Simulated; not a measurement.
A plane-wave DFT run (scalar-relativistic PAW potentials unless the input names others): input and command.

```yaml
crystal:
  lattice:
    - [0.0, -0.000155314, -5.141212871]
    - [-6.3424285227, 0.0, 0.0]
    - [3.1712142613, 5.4955586721, 0.0001664331]
  atoms:
    - { symbol: Ga, position: [0.5011330067, 0.3335626156, 0.1671252312] }
    - { symbol: Al, position: [0.5015890519, 0.8342720861, 0.1685441722] }
    - { symbol: Ga, position: [0.5009080237, 0.3315394362, 0.6652271061] }
    - { symbol: Ga, position: [0.5009080237, 0.8336876699, 0.6652271061] }
    - { symbol: Al, position: [0.0025427306, 0.6671226906, 0.3322834766] }
    - { symbol: Al, position: [0.0025427306, 0.165160786, 0.3322834766] }
    - { symbol: Ga, position: [0.0013312169, 0.6676727167, 0.8353454335] }
    - { symbol: Al, position: [0.0022557492, 0.1669738951, 0.8339477902] }
    - { symbol: "N", position: [0.1144476059, 0.3335494381, 0.1670988763] }
    - { symbol: "N", position: [0.1290602367, 0.8374779461, 0.1749558923] }
    - { symbol: "N", position: [0.1167109322, 0.3257285255, 0.662578445] }
    - { symbol: "N", position: [0.1167109322, 0.8368499195, 0.662578445] }
    - { symbol: "N", position: [0.630144205, 0.6700873265, 0.328962175] }
    - { symbol: "N", position: [0.630144205, 0.1588748486, 0.328962175] }
    - { symbol: "N", position: [0.6173327612, 0.6704919162, 0.8409838325] }
    - { symbol: "N", position: [0.6322385885, 0.1669481832, 0.8338963664] }
basis:
  ecutwfc: 420
kpoints:
  mp_grid: { grid: [6, 6, 6] }
hamiltonian:
  xc: pbe
scf:
  occupations: { method: gaussian, width: 0.02 }
  max_iter: 50
output:
  forces: true
  eigenvalues: true
  stress: true
magnetization:
  spin_polarized: "yes please"
```

```bash
dft run input.yaml --threads 2 --pin off --max-ram 5120MiB --backend cpu --events-out ev --progress --plain --runs-dir out
```

**Question.** What will the program do with this input?

**Answer.** The program refuses it, because of a value of the wrong type (magnetization.spin_polarized: not typed → "yes please"). Without that key it is accepted.

Abridged log:
```
Error: YAML parse error: error: line 37 column 19: invalid boolean (strict mode expects true/false)
  --> <input>:37:19
   |
35 |   stress: true
36 | magnetization:
37 |   spin_polarized: "yes please"
   |                   ^ invalid boolean (strict mode expects true/false)
```